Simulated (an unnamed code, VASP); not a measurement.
## ZrS in VASP and in the unnamed code

File INCAR:

```
PREC = Accurate ; ENCUT = 520
EDIFF = 1E-6 ; ISMEAR = -1
SIGMA = 0.03 ; LREAL = False
LASPH = True ; NELM = 60
ALGO = Normal ; ISIF = 2
LWAVE = False ; LCHARG = True
GGA = PE ; LELF = True
LVHAR = True ; NBANDS = 16
```

File KPOINTS:

```
Automatic mesh
0
Gamma
  9 9 9
```

Contents of POSCAR:

```
ZrS
1.0
    0.0000000000      2.6250000000      2.6250000000
    2.6250000000      0.0000000000      2.6250000000
    2.6250000000      2.6250000000      0.0000000000
Zr S
1 1
Direct
    0.0000000000      0.0000000000      0.0000000000
    0.5000000000      0.5000000000      0.5000000000
```

Input for the unnamed code:

```yaml
crystal:
  lattice:
    - [0.0, 2.625, 2.625]
    - [2.625, 0.0, 2.625]
    - [2.625, 2.625, 0.0]
  atoms:
    - { symbol: Zr, position: [0.0, 0.0, 0.0] }
    - { symbol: S, position: [0.5, 0.5, 0.5] }
kpoints:
  mp_grid: { grid: [9, 9, 9] }
  band_path:
    path:
      - [0.0, 0.0, 0.0]
      - [0.5, 0.0, 0.5]
      - [0.625, 0.25, 0.625]
      - [0.375, 0.375, 0.75]
      - [0.0, 0.0, 0.0]
      - [0.5, 0.5, 0.5]
      - [0.5, 0.25, 0.75]
      - [0.5, 0.0, 0.5]
    npoints: 8
scf:
  occupations: { method: fermi_dirac, width: 0.03 }
hamiltonian:
  xc: pbe
  pseudopotentials: { kind: all_electron, lapw: { basis_error: 0.0005 } }
output:
  forces: true
  stress: true
  eigenvalues: true
  populations: true
  dos: { projected: true, de: 0.2, e_range: [-14, 8] }
```

Alike in both runs: task single point; functional PBE; k mesh 9 × 9 × 9; occupations fermi-dirac, width 0.03 eV; no spin polarisation.

|  | VASP | unnamed code |
| --- | --- | --- |
| version | VASP 6.6.1 | unnamed code |
| potentials or method | VASP PAW PBE potentials, release 64 (Zr_sv, S) | all-electron LAPW, scalar-relativistic |
| plane-wave cutoff (eV) | 520 | see its input |

```csv
,VASP,unnamed code,unnamed code less VASP
pressure (GPa),-1.7,-1.7,0.00
```

The unnamed code ran all-electron here, so the differences hold the error of VASP's frozen core and of both bases.
